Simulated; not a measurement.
**Na3P: where the heat goes in a short trajectory**

These are results of DFT PBE, scalar-relativistic, plane waves, PAW, not measurements. The runs took a 420 eV cutoff, a shifted (0.5, 0.5, 0.5 steps) 2×2×2 mesh and Fermi–Dirac smearing (0.16 eV). The mesh is coarse. No spin polarisation.

16 atoms start on the lattice sites below (V = 400.6 Å³, 1.06 times the source cell's; static pressure -1.38 GPa, largest force component 0.14 eV/Å) with velocities drawn for 1800 K; constant energy, at which the real crystal may have melted, fixed cell, 52 steps of 1.5 fs.

```
Na P
1.0
    -2.53884   -4.39739    0.00000
    -7.61651    4.39739    0.00000
     0.00000    0.00000   -8.96953
Na P
12 4
Direct
  0.50000 0.50000 0.75000
  0.00000 0.00000 0.75000
  0.50000 0.50000 0.25000
  0.00000 0.00000 0.25000
  0.00000 0.66667 0.41700
  0.50000 0.16667 0.41700
  0.00000 0.33333 0.91700
  0.50000 0.83333 0.91700
  0.00000 0.66667 0.08300
  0.50000 0.16667 0.08300
  0.00000 0.33333 0.58300
  0.50000 0.83333 0.58300
  0.00000 0.66667 0.75000
  0.50000 0.16667 0.75000
  0.00000 0.33333 0.25000
  0.50000 0.83333 0.25000
```

| t (fs) | T (K) | kinetic energy (meV/atom) | potential energy over the first frame (meV/atom) | P with the kinetic part (GPa) |
| --- | --- | --- | --- | --- |
| 0.0 | 1800 | 218.1 | 0.0 | -0.39 |
| 4.5 | 1772 | 214.7 | 3.4 | -0.33 |
| 9.0 | 1673 | 202.8 | 15.4 | -0.18 |
| 13.5 | 1508 | 182.7 | 35.4 | 0.04 |
| 18.0 | 1287 | 156.0 | 62.1 | 0.32 |
| 22.5 | 1039 | 125.9 | 92.3 | 0.60 |
| 27.0 | 801 | 97.1 | 121.2 | 0.86 |
| 31.5 | 616 | 74.6 | 143.6 | 1.03 |
| 36.0 | 507 | 61.5 | 156.8 | 1.11 |
| 40.5 | 476 | 57.6 | 160.6 | 1.10 |
| 45.0 | 502 | 60.9 | 157.3 | 1.02 |
| 49.5 | 566 | 68.5 | 149.7 | 0.90 |
| 54.0 | 646 | 78.3 | 139.9 | 0.77 |
| 58.5 | 730 | 88.5 | 129.7 | 0.62 |
| 63.0 | 808 | 98.0 | 120.2 | 0.49 |
| 67.5 | 874 | 106.0 | 112.2 | 0.38 |
| 72.0 | 925 | 112.1 | 106.1 | 0.28 |
| 76.5 | 960 | 116.3 | 101.8 | 0.22 |

T counts 3N − 3 degrees of freedom. Means over every step of the second half, not only the rows shown: T = 721 K, kinetic energy 87.4 meV/atom, potential energy 130.8 meV/atom, P = 0.64 GPa.

Does the potential energy follow equipartition for harmonic vibrations?

In a harmonic crystal each vibration holds as much potential as kinetic energy on average, here 87.4 meV/atom. The run has 130.8, a ratio of 1.50. All modes start in phase at zero potential energy, and slow ones that pass their first turning point in this window can alone give an excess; anharmonic motion or disorder setting in would add to it. At constant energy a start from the lattice sites hands about half of the kinetic energy to the potential, so T should settle near 900 K. So short a run gives a rough mean. Electronic entropy is part of the potential energy at this smearing.

Split the rise of pressure into the kinetic part and the rest. Can a thermal Grüneisen parameter be estimated?

The program counts the kinetic part as N k_B T/V = 0.40 GPa. The pressure lies 2.02 GPa over the static one in all, so the forces add 1.63 GPa. For a harmonic mode with ω ∝ V^(−γ) and an amplitude that scales with the cell, the forces add (2γ − 2/3)U/V, which needs no equipartition; when U equals the kinetic energy K, this and the kinetic part 2K/(3V) sum to the Mie–Grüneisen γE_th/V. With U = N × 130.8 meV, γ = 1/3 + V ΔP_forces/(2U) = 1.30, for harmonic vibrations a mean over the modes weighted by their potential energy, for uniform scaling of the cell (in a layered or otherwise anisotropic crystal this differs from γ under hydrostatic pressure). Most solids fall between 1 and 3, and tetrahedral, framework and layered ones often lower; anharmonic motion and pressure swings in a cell of 16 atoms make this value uncertain by tenths or more. The mean pressure differs by 0.5 GPa between the two halves of this window, worth 0.3 in γ, so slow motion isn't averaged out and the value is a rough guess.

Wall time of the runs with 16 atoms in the input: PBE single point, 4.4 s; PBE dynamics run, 3 min. They ran on 4 threads (processor not recorded). Launch command: `dft run input.yaml --threads 4 --pin off --max-ram 5120MiB --backend cpu --events-out ev --progress --plain --runs-dir out`. The times give a sense of scale, and aren't a controlled comparison. The program was a development build.
